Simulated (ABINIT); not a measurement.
CsH:

```
Cs H
1.0
     0.00000    3.18800    3.18800
     3.18800    0.00000    3.18800
     3.18800    3.18800    0.00000
Cs H
1 1
Direct
  0.00000 0.00000 0.00000
  0.50000 0.50000 0.50000
```

Base run:

```yaml
Program: ABINIT 10.8.3 (patched build)
Functional: PBEsol
Potentials_or_basis: PseudoDojo NC SR PBEsol v0.4.1 standard
Cutoff: 980 eV
k_mesh: 5 × 5 × 5
Occupations: fermi-dirac, width 0.05 eV
Spin: no spin polarisation
```

Its results: band gap on the k mesh 2.64 eV, direct; pressure -0.5 GPa.

**Question.** After a change of settings the same cell gave: band gap on the k mesh 2.48 eV, direct; pressure -1.3 GPa. Which change was it?
A. potentials or basis from PseudoDojo NC SR PBEsol v0.4.1 standard to PseudoDojo NC SR PBEsol v0.4 stringent; cutoff from 980 eV to 871 eV
B. functional from PBEsol to PBE; potentials or basis from PseudoDojo NC SR PBEsol v0.4.1 standard to unnamed-code NC PBE; cutoff from 980 eV to 735 eV
C. functional from PBEsol to LDA; potentials or basis from PseudoDojo NC SR PBEsol v0.4.1 standard to PseudoDojo NC SR LDA v0.4.1 standard; cutoff from 980 eV to 762 eV

**Answer.** C.

Caveats: spin-orbit coupling is left out, which moves the levels of the heavy elements; an odd mesh through Γ misses points on the zone boundary, where band edges often lie.

Wall-clock times with 2 atoms in the input: PBE single point, 9.8 s on one thread of Arm Neoverse V1; PBEsol single point (2 runs), 11 to 13 s each on one thread of Arm Neoverse V2; LDA single point, 12 s on one thread of Arm Neoverse V1. Launch command: `abinit run.abi > log 2>&1`. The times give a sense of scale, and aren't a controlled comparison. The hosts were shared, so the times are rough.
